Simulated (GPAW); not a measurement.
Crystal: ScF3.

```
Sc F
1.0
     4.01245    0.00000    0.00000
     0.00000    4.01245    0.00000
     0.00000    0.00000    4.01245
Sc F
1 3
Direct
  0.00000 0.00000 0.00000
  0.00000 0.00000 0.50000
  0.00000 0.50000 0.00000
  0.50000 0.00000 0.00000
```

```yaml
Program: GPAW 26.7.0
Task: relaxation of cell and atoms
Functional: LDA
Potentials_or_basis: the program's PAW data sets (release 1.2.1) made for this functional
Cutoff: 800 eV
Basis: pw
k_mesh: 7 × 7 × 7
Occupations: fermi-dirac, width 0.05 eV
Spin: no spin polarisation
```

At the start: pressure -4.8 GPa; volume 16.15 Å³/atom.

**Question.** Where does the relaxation end?

**Answer.** Over 4 steps the energy falls by 4.2 meV/atom and the volume is 15.40 Å³/atom (-4.7 %); space group Pm-3m (No. 221, to 0.05 Å).

The path:
```tsv
step	energy change (eV)	largest force (eV/Å)	pressure (GPa)	volume (Å³)
1	0.0000	0.0000	-4.80	64.60
2	-0.0065	0.0000	-4.33	64.27
3	-0.0151	0.0000	0.26	61.44
4	-0.0169	0.0000	-0.01	61.59
```

Final structure:
```yaml
crystal:
  lattice:
    - [3.94907, 0.00000, 0.00000]
    - [0.00000, 3.94907, 0.00000]
    - [0.00000, 0.00000, 3.94907]
  atoms:
    - { symbol: Sc, position: [0.00000, 0.00000, 0.00000] }
    - { symbol: F, position: [0.00000, 0.00000, 0.50000] }
    - { symbol: F, position: [0.00000, 0.50000, 0.00000] }
    - { symbol: F, position: [0.50000, 0.00000, 0.00000] }
```

Caveat: the real-space grid changes only in steps as the cell moves.

Time and hardware: the LDA cell relaxation behind this (4 atoms in its input) took 1.8 min on one thread of Arm Neoverse V2. The host was shared with other jobs.
